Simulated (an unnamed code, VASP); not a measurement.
# Two plane-wave programs on CsI

Contents of INCAR:

```
PREC = Accurate ; ENCUT = 520
EDIFF = 1E-7 ; ISMEAR = 0
SIGMA = 0.02 ; LREAL = F
LASPH = T ; NELM = 100
ALGO = Normal ; ISIF = 2
LWAVE = F ; LCHARG = F
GGA = PE ; NBANDS = 15
```

KPOINTS

```
Automatic mesh
0
Gamma
  6 6 6
```

POSCAR

```
CsI
1.0
    4.4883476412      0.0000000000      0.0000000000
    0.0000000000      4.4883476412      0.0000000000
    0.0000000000      0.0000000000      4.4883476412
Cs I
1 1
Direct
    0.0000000000      0.0000000000      0.0000000000
    0.5000000000      0.5000000000      0.5000000000
```

Input for the unnamed code:

```yaml
crystal:
  lattice:
    - [4.4883476412, 0.0, 0.0]
    - [0.0, 4.4883476412, 0.0]
    - [0.0, 0.0, 4.4883476412]
  atoms:
    - { symbol: Cs, position: [0.0, 0.0, 0.0] }
    - { symbol: I, position: [0.5, 0.5, 0.5] }
basis:
  ecutwfc: 420
kpoints:
  mp_grid: { grid: [6, 6, 6] }
hamiltonian:
  xc: pbe
scf:
  occupations: { method: gaussian, width: 0.02 }
output:
  forces: true
  stress: true
  eigenvalues: true
  write_density: true
  write_potential: true
  elf: true
  volumetric_format: npy
```

Alike in both runs: task single point; functional PBE; k mesh 6 × 6 × 6; occupations gaussian, width 0.02 eV; no spin polarisation.

|  | VASP | unnamed code |
| --- | --- | --- |
| version | VASP 6.6.1 | unnamed code |
| potentials or method | VASP PAW PBE potentials, release 64 (Cs_sv, I) | scalar-relativistic, plane waves, PAW |
| plane-wave cutoff (eV) | 520 | 420 |
| valence electrons in the cell | 16 | 26 |

```csv
,VASP,unnamed code,unnamed code less VASP
gap on the k mesh at the Fermi level (eV),4.06,4.07,+0.016
least direct gap on the mesh (eV),4.13,4.15,+0.012
pressure (GPa),1.6,1.5,-0.05
```

With one functional, cell and mesh, what is left measures potentials, basis and numerics. The two sets of potentials don't hold the same shells in valence.

Caveats: spin-orbit coupling is left out, which moves the levels of the heavy elements. A k mesh can miss the band edges.

How long it took:

- unnamed code: 9.2 s of wall time on 1 thread (processor not recorded), started by `dft run input.yaml --threads 1 --pin off --max-ram 1331MiB --backend cpu --events-out ev --progress --plain --runs-dir out`.

Each run was timed once on a host shared with other jobs, which can slow it. A time includes anything else that the run computed. The unnamed code was a development build.
